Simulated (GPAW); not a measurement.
Set up this calculation in GPAW 26.7.0, as an ASE script.

| Item | Value |
| --- | --- |
| Task | band structure |
| Functional | vdW-DF-cx |
| Potentials or basis | GPAW PAW data sets (gpaw-data 1.2.1) |
| Cutoff | 800 eV |
| Basis | pw |
| k mesh | 9 × 9 × 9 |
| Occupations | fermi-dirac, width 0.05 eV |
| Spin | no spin polarisation |
| Maxiter | 150 |
| Band path | GXWKGLUWLK,UX |
| Band points | 80 |

The structure of ZrO2 lies in POSCAR:

```
ZrO2
1.0
    0.0000000000      2.5450727058      2.5450727058
    2.5450727058      0.0000000000      2.5450727058
    2.5450727058      2.5450727058      0.0000000000
Zr O
1 2
Direct
    0.0000000000      0.0000000000      0.0000000000
    0.7500000000      0.7500000000      0.7500000000
    0.2500000000      0.2500000000      0.2500000000
```

Measurements of this composition are mostly on another form, of space group No. 14.

These files were run (other wordings do the same):

run.py

```python
from ase.dft.bandgap import bandgap
from ase.io import read, write
from gpaw import GPAW, PW

atoms = read('POSCAR')

calc = GPAW(mode=PW(800),
            xc={'name': 'vdW-DF-cx', 'backend': 'libvdwxc'},
            kpts={'size': (9, 9, 9), 'gamma': True},
            occupations={'name': 'fermi-dirac', 'width': 0.05},
            nbands=24,
            convergence={'density': 1e-05, 'energy': 1e-05},
            maxiter=150,
            txt='gpaw.txt')
atoms.calc = calc
energy = atoms.get_potential_energy()
forces = atoms.get_forces()
calc.write('gs.gpw')
write('result.traj', atoms)
print(f'Energy: {energy:.6f} eV')
print('Forces (eV/A):')
print(forces.round(4))
print('Fermi level:', round(calc.get_fermi_level(), 4), 'eV')
print(f'Gap: {bandgap(calc)[0]:.4f} eV, direct: {bandgap(calc, direct=True)[0]:.4f} eV')

path = atoms.cell.bandpath('GXWKGLUWLK,UX', npoints=80, eps=1e-4)
bs_calc = calc.fixed_density(kpts=path, symmetry='off', nbands=35,
                             convergence={'bands': 'CBM+6.0', 'eigenstates': 1e-6}, txt='bands.txt')
bs = bs_calc.band_structure()
bs.write('bs.json')
print(f'Gap on the path: {bandgap(bs_calc)[0]:.4f} eV')
```

Potentials or basis: GPAW PAW data sets (gpaw-data 1.2.1), pw.

Launch:

```console
$ OMP_NUM_THREADS=1 python run.py
```

It gave:

The band gap on the k mesh is 3.39 eV, indirect (least direct gap 3.88 eV). The band gap along the path is 3.34 eV, indirect (least direct gap 3.76 eV).

Caveat: the PAW data sets were made with another functional, which shifts forces and pressure a little.

Run time: 62 s on 1 thread of Intel(R) Xeon(R) Platinum 8375C CPU @ 2.90GHz (Ice Lake), with other jobs on the host, peak memory 0.34 GiB.
